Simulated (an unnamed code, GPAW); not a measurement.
## A script for GeSe₂ (GLLB-SC)

These are simulated results from GPAW 26.7.0, not measurements. The cell began as a database structure and was relaxed with r2SCAN in plane waves (unnamed code). All runs are without spin polarisation.

Space group I-42d (No. 122), tetragonal; a = 5.958 Å, c = 9.540 Å in the conventional setting, 28.22 Å³ an atom. Ge is surrounded by 4 Se at 2.37 Å; Se is surrounded by 2 Ge at 2.37 Å.

GLLB-SC is a model potential. Its fundamental gap is the Kohn-Sham gap plus a derivative discontinuity, which the script evaluates at the band edges among the listed k points. Its total energy isn't variational and serves nothing here.

The script, run.py:

```python
import json
from ase import Atoms
from gpaw import GPAW, PW, FermiDirac

atoms = Atoms(['Ge', 'Ge', 'Se', 'Se', 'Se', 'Se'],
              cell=[[-2.97904848, 2.97904848, 4.77011535], [2.97904848, -2.97904848, 4.77011535], [2.97904848, 2.97904848, -4.77011535]],
              scaled_positions=[[0.75, 0.25, 0.5], [0.0, 0.0, 0.0], [0.638641053, 0.625, 0.513641053], [0.375, 0.888641053, 0.013641053], [0.875, 0.361358947, 0.986358947], [0.111358947, 0.125, 0.486358947]],
              pbc=True)
calc = GPAW(mode=PW(400), xc='GLLBSC', kpts={'size': (4, 4, 4), 'gamma': True},
            occupations=FermiDirac(0.02), maxiter=100, legacy_gpaw=True, txt='gpaw.txt')
atoms.calc = calc
res = {'energy': atoms.get_potential_energy(force_consistent=True)}
res['electrons'] = calc.get_number_of_electrons()
res['k'] = calc.get_ibz_k_points().tolist()
res['levels'] = [calc.get_eigenvalues(kpt=i).tolist() for i in range(len(res['k']))]
points = [[0.0, 0.0, 0.0], [0.0, 0.0, 0.5], [0.25, 0.25, 0.25], [0.0, 0.5, 0.0], [0.5, 0.5, -0.5], [0.347507, 0.652493, -0.347507], [-0.347507, 0.347507, 0.347507], [-0.195015, 0.195015, 0.5], [0.5, 0.5, -0.195015], [0.463542, 0.463542, -0.463542]]
bands = calc.fixed_density(kpts=points, symmetry='off', nbands=round(res['electrons']) // 2 + 6, convergence={'bands': -2}, txt='bands.txt')
res['points'] = [bands.get_eigenvalues(kpt=i).tolist() for i in range(len(points))]
homo, lumo = bands.get_homo_lumo()
potential = calc.hamiltonian.xc.response.calculate_discontinuity_potential(homo, lumo)
res['discontinuity'] = bands.hamiltonian.xc.response.calculate_discontinuity(potential)
json.dump(res, open('results.json', 'w'))
print('free energy (eV):', round(res['energy'], 5))
```

Command: `python run.py`.

The log gpaw.txt, trimmed of paths, versions and times, then the last line on the terminal. An iter line gives the energy in eV and the logarithms of the changes of orbitals (plane waves alone) and density (c: converged):

```
___ ___ ___ _ _ _
 |   |   |_  | | | |

 | | | | | . | | | |

 |__ |  _|___|_____|  26.7.0
 |___|_|

Input parameters:
  kpts: {gamma: True,
         size: (4, 4, 4)}
  maxiter: 100
  mode: {ecut: 400.0,
         name: pw}
  occupations: {fixmagmom: False,
                name: fermi-dirac,
                width: 0.02}
  xc: GLLBSC

System changes: positions, numbers, cell, pbc, initial_charges, initial_magmoms

Initialize ...

species:
  Ge:
    name:    Germanium
    Z:       32.0
    valence: 4
    core:    28
    charge:  0.0  # [|e|]
    compensation charges:
      type: gauss
      rc: 0.32  # [Å]
      lmax: 2
    cutoffs:
      filter: 1.77  # [Å]
      core: 3.42  # [Å]
    projectors
    | kind |    occ | energy [eV] | rcut [Å] |

    |------|--------|-------------|----------|

    |   4s |  2.000 |     -13.001 |    1.005 |

    |   4p |  2.000 |      -5.408 |    1.005 |

    |    s |        |      14.211 |    1.005 |

    |    p |        |      21.803 |    1.005 |

    |    d |        |       0.000 |    1.005 |

    Using partial waves for Ge as LCAO basis

  Se:
    name:    Selenium
    Z:       34.0
    valence: 6
    core:    28
    charge:  0.0  # [|e|]
    compensation charges:
      type: gauss
      rc: 0.27  # [Å]
      lmax: 2
    cutoffs:
      filter: 1.77  # [Å]
      core: 2.61  # [Å]
    projectors
    | kind |    occ | energy [eV] | rcut [Å] |

    |------|--------|-------------|----------|

    |   4s |  2.000 |     -19.929 |    0.847 |

    |   4p |  4.000 |      -9.440 |    1.005 |

    |    s |        |       7.282 |    0.847 |

    |    p |        |      17.771 |    1.005 |

    |    d |        |       0.000 |    0.847 |

    Using partial waves for Se as LCAO basis

Reference energy: -378341.163527  # eV

Spin-paired calculation

Convergence criteria:
 Maximum [total energy] change in last 3 cyles: 0.0005 eV / valence electron
 Maximum integral of absolute [dens]ity change: 0.0001 electrons / valence electron
 Maximum integral of absolute [eigenst]ate change: 4e-08 eV^2 / valence electron
 Maximum number of scf [iter]ations: 100
 (Square brackets indicate name in SCF output, whereas a 'c' in
 the SCF output indicates the quantity has converged.)

Symmetries present (total): 4

  ( 1  0  0)  ( 0  1  0)  ( 0  0  1)  (-1 -1 -1)
  ( 0  1  0)  ( 1  0  0)  (-1 -1 -1)  ( 0  0  1)
  ( 0  0  1)  (-1 -1 -1)  ( 0  1  0)  ( 1  0  0)

64 k-points: 4 x 4 x 4 Monkhorst-Pack grid + [1/8,1/8,1/8]
14 k-points in the irreducible part of the Brillouin zone
       k-points in crystal coordinates                weights
   0:     0.00000000    0.00000000    0.00000000          1/64
   1:     0.25000000   -0.25000000    0.00000000          4/64
   2:     0.25000000   -0.25000000    0.25000000          4/64
   3:     0.25000000    0.00000000    0.00000000          8/64
   4:     0.25000000    0.25000000   -0.25000000          2/64
   5:     0.25000000    0.25000000    0.25000000          2/64
   6:     0.50000000    0.00000000    0.25000000          8/64
   7:     0.50000000    0.00000000    0.50000000          4/64
   8:     0.50000000    0.25000000    0.00000000          8/64
   9:     0.50000000    0.25000000    0.25000000          8/64
          ...
  13:     0.50000000    0.50000000    0.50000000          1/64

Wave functions: Plane wave expansion
  Cutoff energy: 400.000 eV
  Number of coefficients (min, max): 3066, 3102
  Pulay-stress correction: 0.000000 eV/Ang^3 (de/decut=0.000000)
  Using FFTW library
  ScaLapack parameters: grid=1x1, blocksize=None
  Wavefunction extrapolation:
    Improved wavefunction reuse through dual PAW basis

Occupation numbers: Fermi-Dirac:
  width: 0.0200  # eV

Eigensolver
   Davidson(niter=2)

Densities:
  Coarse grid: 30*30*30 grid
  Fine grid: 60*60*60 grid
  Total Charge: 0.000000

Density mixing:
  Method: separate
  Backend: msr1
  Linear mixing parameter: 0.05
  old densities: 10
  Width of damping distribution: 1.1
  Damping of long wavelength oscillations: 20

Hamiltonian:
  XC and Coulomb potentials evaluated on a 60*60*60 grid
  Using the GLLBSC Exchange-Correlation functional
  External potential:
    NoExternalPotential

XC parameters: GLLBSC functional being used consists of
  -----------------------------------------------------------------------
  | Weight | Module     | Description                                   |

  -----------------------------------------------------------------------
  |  1.000 | SCREENING  | GGA_X_PBE_SOL with 2 nearest neighbor stencil |

  |  1.000 | RESPONSE   | eps=0.0500 eV                                 |

  |  1.000 | XC         | GGA_C_PBE_SOL with 2 nearest neighbor stencil |

  -----------------------------------------------------------------------

Total number of cores used: 1

Number of atoms: 6
Number of atomic orbitals: 24
Number of bands in calculation: 24
Number of valence electrons: 32
Bands to converge: occupied

... initialized

Initializing position-dependent things.

Density initialized from atomic densities
Creating initial wave functions:
  24 bands from LCAO basis set
Positions:
   0 Ge    -0.000000    2.979048    2.385058    ( 0.0000,  0.0000,  0.0000)
   1 Ge     0.000000    0.000000    0.000000    ( 0.0000,  0.0000,  0.0000)
   2 Se     1.489524    1.570799    3.577587    ( 0.0000,  0.0000,  0.0000)
   3 Se     1.570799   -1.489524    5.962644    ( 0.0000,  0.0000,  0.0000)
   4 Se     1.408250    4.468573    1.192529    ( 0.0000,  0.0000,  0.0000)
   5 Se     1.489524    1.408250   -1.192529    ( 0.0000,  0.0000,  0.0000)

Unit cell:
           periodic     x           y           z      points  spacing
  1. axis:    yes   -2.979048    2.979048    4.770115    30     0.1685
  2. axis:    yes    2.979048   -2.979048    4.770115    30     0.1685
  3. axis:    yes    2.979048    2.979048   -4.770115    30     0.1404

  Lengths:   6.364233   6.364233   6.364233
  Angles:  124.178929 124.178929  82.902490

Effective grid spacing dv^(1/3) = 0.1844

iter:   1   -26.782642
iter:   2   -27.825070   -1.25  -0.94
iter:   3   -29.328713   -0.63  -0.89
iter:   4   -25.785275   -1.10  -0.81
iter:   5   -25.920601   -1.75  -1.15
iter:   6   -25.865949   -3.15  -1.62
iter:   7   -25.868037   -3.85  -2.02
iter:   8   -25.893375   -4.13  -2.50
iter:   9   -25.883497   -5.16  -2.78
iter:  10   -25.875558   -5.73  -3.40
iter:  11   -25.877136c  -6.64  -3.57
iter:  12   -25.876271c  -7.30  -4.61c
iter:  13   -25.876079c  -7.89c -4.53c

Converged after 13 iterations.

Energy contributions relative to reference atoms: (reference = -378341.163527)

Kinetic:       +146.133497
Potential:     -138.086898
External:        +0.000000
XC:             -35.369705
Entropy (-ST):   -0.000000
Local:           +1.447027
SIC:             +0.000000
--------------------------
Free energy:    -25.876079
Extrapolated:   -25.876079

GLLBSC response reference energy: 1.83605 eV (from HOMO)

Showing only first 2 kpts
 Kpt  Band  Eigenvalues  Occupancy
  0    14      1.52689    2.00000
  0    15      1.83635    2.00000
  0    16      4.01566    0.00000
  0    17      4.68388    0.00000

  1    14      1.27231    2.00000
  1    15      1.35515    2.00000
  1    16      4.50238    0.00000
  1    17      4.71179    0.00000

Fermi level: 3.46527

Gap: 2.029 eV
Transition (v -> c):
  (s=0, k=0, n=15, [0.00, 0.00, 0.00]) -> (s=0, k=13, n=16, [0.50, 0.50, 0.50])
Direct/indirect transitions are different
Direct gap: 2.179 eV
Transition at: (s=0, k=0, n=15, [0.00, 0.00, 0.00])

free energy (eV): -25.87608
```

The gap in the log is over the mesh alone; results.json adds the listed points. GLLB-SC gives a gap of 2.83 eV (2.010 eV Kohn-Sham over the listed points plus 0.818 eV discontinuity). On the same cell, plane-wave PBE (unnamed code, 6×6×6 k points and the special points) gives a gap of 1.67 eV and r2SCAN a gap of 1.99 eV; on shared hosts these took about 32 and 65 core-seconds on the 6-atom cell. Semilocal gaps usually lie below measured ones.

The runs are scalar-relativistic, without spin-orbit coupling.
